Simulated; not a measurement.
CsH: elastic constants from stress and strain

```
CELL_PARAMETERS angstrom
3.81841 0.00000 0.00000
0.00000 3.81841 0.00000
0.00000 0.00000 3.81841
ATOMIC_POSITIONS crystal
Cs 0.00000 0.00000 0.00000
H 0.50000 0.50000 0.50000
```

Atoms are numbered in the order listed.

Structure from Materials Project entry mp-632319 (possibly hypothetical), not relaxed further.

Spin–orbit coupling is left out, though it moves levels of the heavy atoms by tenths of an eV or more.

The calculation used an electronic-structure code, DFT, r2SCAN, all-electron LAPW, scalar-relativistic.

Settings: a Γ-centred 8×8×8 k mesh, Fermi–Dirac smearing of 0.01 eV, basis error target 0.5 meV/atom, no spin polarisation.

The unstrained cell is at -0.05 GPa. Large strains and very small stresses are left out. Each strain is applied once, with fractional coordinates held (clamped ions), and σ below is the change of stress, positive in tension. One finite strain gives stress–strain coefficients at this pressure with an error of the order of the strain times third-order constants, a few per cent for each per cent of strain.

(1) Estimate the stiffness probed by this change, and the stress that it gives: z strained by +2 % at fixed volume.

(2) Scaling the volume by 0.9800 and 1.0200 gives 0.24 GPa and -0.31 GPa. Combine this with the best C11 − C12 to estimate C11 and C12.

Results:

(1) σzz − σxx = 1.29 GPa and εzz − εxx = 0.0299, so C11 − C12 = (σzz − σxx)/(εzz − εxx) = 43 GPa.

(2) B = −ΔP/Δln V = 13.7 GPa = (C11 + 2 C12)/3; with C11 − C12 = 43.3 GPa, C11 = B + (2/3)(C11 − C12) = 43 GPa and C12 = B − (C11 − C12)/3 = -1 GPa.

Timing: 4 timed runs behind this (inputs of 2 atoms) took 4.6 to 7 s of wall time each, on one thread (processor not recorded). Launch command of the longest: `dft run input.yaml --threads 1 --pin off --max-ram 2048MiB --backend cpu --events-out ev --progress --plain --runs-dir out`. The program was a development build.
